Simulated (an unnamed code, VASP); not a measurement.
**One calculation of AgPt, two programs**

INCAR

```
SYSTEM = AgPt
PREC = Accurate ; ENCUT = 520
EDIFF = 1E-6 ; ISMEAR = 0
SIGMA = 0.1 ; LREAL = .FALSE.
LASPH = .TRUE. ; NELM = 100
ALGO = Fast ; ISIF = 2
LWAVE = .FALSE. ; LCHARG = .FALSE.
GGA = PS ; NBANDS = 18
```

File KPOINTS:

```
regular mesh
0
G
  9 9 9
  0 0 0
```

File POSCAR:

```
AgPt
1.0
    1.3976728764      0.8069468114      4.7464981863
   -1.3976728764      0.8069468114      4.7464981863
    0.0000000000     -1.6138936228      4.7464981863
Ag Pt
1 1
Direct
    0.0000000000      0.0000000000      0.0000000000
    0.5000000000      0.5000000000      0.5000000000
```

Input for the unnamed code:

```yaml
crystal:
  lattice:
    - [1.3976728764, 0.8069468114, 4.7464981863]
    - [-1.3976728764, 0.8069468114, 4.7464981863]
    - [0.0, -1.6138936228, 4.7464981863]
  atoms:
    - { symbol: Ag, position: [0.0, 0.0, 0.0] }
    - { symbol: Pt, position: [0.5, 0.5, 0.5] }
basis:
  ecutwfc: 420
kpoints:
  mp_grid: { grid: [9, 9, 9] }
hamiltonian:
  xc: pbesol
scf:
  occupations: { method: gaussian, width: 0.1 }
output:
  forces: true
  stress: true
  eigenvalues: true
```

The cell comes from a database or a generator and needn't be the stable form of this composition.

Alike in both runs: task single point; functional PBEsol; k mesh 9 × 9 × 9; occupations gaussian, width 0.1 eV; no spin polarisation.

```csv
,VASP,unnamed code
version,VASP 6.6.1,unnamed code
potentials or method,"VASP PAW PBE potentials, release 64 (Ag, Pt)","scalar-relativistic, plane waves, PAW"
plane-wave cutoff (eV),520,420
valence electrons in the cell,21,37
```

|  | VASP | unnamed code | unnamed code less VASP |
| --- | --- | --- | --- |
| gap on the k mesh at the Fermi level (eV) | none | none | - |
| pressure (GPa) | -5.7 | -5.4 | +0.24 |
| largest component of the traceless stress (GPa) | 0.27 | 0.25 | -0.026 |

A gap of «none» marks a metal or a gap that the smearing closes. With one functional, cell and mesh, what is left measures potentials, basis and numerics. The two sets of potentials don't hold the same shells in valence.

Caveats: the PAW data sets were made with another functional, which shifts forces and pressure a little (VASP). The runs have no spin-orbit coupling, so splittings on Pt are missing.
